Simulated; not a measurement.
The elements of this relaxed trial crystal are hidden behind letters.

```
lattice vectors (Å)
   0.0000    2.8925    2.8925
   2.8925    0.0000    2.8925
   2.8925    2.8925    0.0000
fractional positions
X 0.0000 0.0000 0.0000
Z 0.5000 0.5000 0.5000
```

Computed with DFT PBE, scalar-relativistic, plane waves, PAW. Settings of the last relaxation (2-atom cell): 420 eV, 20×20×20 k points, Gaussian smearing of 0.10 eV, no spin polarisation.

* Space group: Fm-3m (No. 225)
* Conventional cell: a = 5.785 Å
* Volume per atom: 24.20 Å³
* Density: 5.28 g/cm³
* Formation energy: +0.08 eV/atom
* Gap on the 20×20×20 mesh of the 2-atom cell: 0 eV (a metal)

Energies are uncorrected and count from the elements' standard states at the same level.

Question: X is a p-block element of period 5 and Z is a p-block element of period 3. Which elements are they?

Answer: X = Sb, Z = S, so the formula is SbS, here in the rock salt type. Density times volume gives a mean mass of 5.28 × 24.20/1.6605 = 77.0 u per atom, and this set has 76.9 u. Around Sb lie 6 S at 2.89 Å; S is surrounded by 6 Sb at 2.89 Å. Other sets within the hints have nearly the same mass, so mass alone doesn't settle it; this one was computed.

Spin–orbit coupling, which can matter for Sb, is left out. An odd number of electrons in the primitive cell allows no gap without spin; a larger cell or a magnetic state could open one. The cell is a metal run without spin; a magnetic state may lie lower. A structure relaxed within its symmetry needn't be a true minimum. Another cell of SbS relaxed alike, in P-1 (a Materials Project cell), lies 131 meV/atom lower, so this cell isn't the stable form at this level.

Wall-clock times, where recorded: PBE single point (2 atoms), 2.4 s; PBE cell relaxation (3 runs, 2 to 4 atoms), 34 s to 28 min each. They ran on one thread of AMD EPYC (Zen 3). Launch command: `dft run input.yaml --threads 1 --pin off --max-ram 2560MiB --backend cpu --events-out ev --progress --plain --runs-dir out`. The times give a sense of scale, and aren't a controlled comparison. The hosts were shared, so the times are rough. The program was a development build.
